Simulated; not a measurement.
Fe: the effect of functional

Fe:

```
Fe
1.0
     0.00000    1.90210    1.92499
     1.46785    0.00000    1.92499
     1.46785    1.90210    0.00000
Fe
1
Direct
  0.00000 0.00000 0.00000
```

The cell isn't the ideal one: volume scaled by 0.94.

Alike in all runs:

| Property | Result |
| --- | --- |
| Program | unnamed code |
| Task | single point |
| Potentials or basis | all-electron LAPW, scalar-relativistic |
| Basis error allowed | 0.001 eV/atom |
| k mesh | 13 × 13 × 13 |
| Occupations | fermi-dirac, width 0.05 eV |
| Spin | collinear spin, ferromagnetic start |
| Starting moments | [3.0] μB |

```tsv
functional	cutoff	pressure (GPa)	moment (μB)
LDA	331 eV (chosen from the basis error)	-7.6	2.03
PBEsol	332 eV (chosen from the basis error)	?	?
r2SCAN	332 eV (chosen from the basis error)	21.3	2.58
```

Question: What does the run with functional PBEsol give?

Answer: Pressure 1.5 GPa; moment 2.06 μB.

Wall-clock times: LDA single point, 24 s; PBEsol single point, 27 s; r2SCAN single point, 38 s. They ran on 2 threads of Arm Neoverse V2. The times give a sense of scale, and aren't a controlled comparison. The hosts were shared, so the times are rough. The program was a development build.
